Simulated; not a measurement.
Input of a run:

The input input.yaml:

```yaml
crystal:
  lattice:
    - [3.98, 0.0, 0.0]
    - [0.0, 3.98, 0.0]
    - [0.0, 0.0, 3.98]
  atoms:
    - { symbol: Tl, position: [0.0, 0.0, 0.0] }
    - { symbol: Br, position: [0.5, 0.5, 0.5] }
kpoints:
  mp_grid: { grid: [7, 7, 7] }
scf:
  occupations: { method: gaussian, width: 0.021 }
hamiltonian:
  xc: pbe
  pseudopotentials: { kind: all_electron, lapw: { basis_error: 0.001 } }
output:
  forces: true
  stress: true
  eigenvalues: true
```

Potentials or basis: all-electron LAPW, scalar-relativistic.

The run is started by

```sh
$ dft run input.yaml --threads 1 --pin off --max-ram 3072MiB --backend cpu --events-out ev --progress --plain --runs-dir out
```

(1) Predict the band gap on the k mesh.

(2) What does it give for the pressure?

Answers

(1) 2.29 eV, direct.

(2) 1.2 GPa.

Caveat: spin-orbit coupling is left out, which as a rule narrows the gap of such compounds by several tenths of an eV; an odd mesh through Γ misses points on the zone boundary, where band edges often lie.

The PBE single point behind this (2 atoms in its input) took 4.8 s (wall time) on one thread of Intel Xeon Platinum 8375C (Ice Lake), with a peak memory of 0.31 GiB. The host was shared with other jobs. The program was a development build.
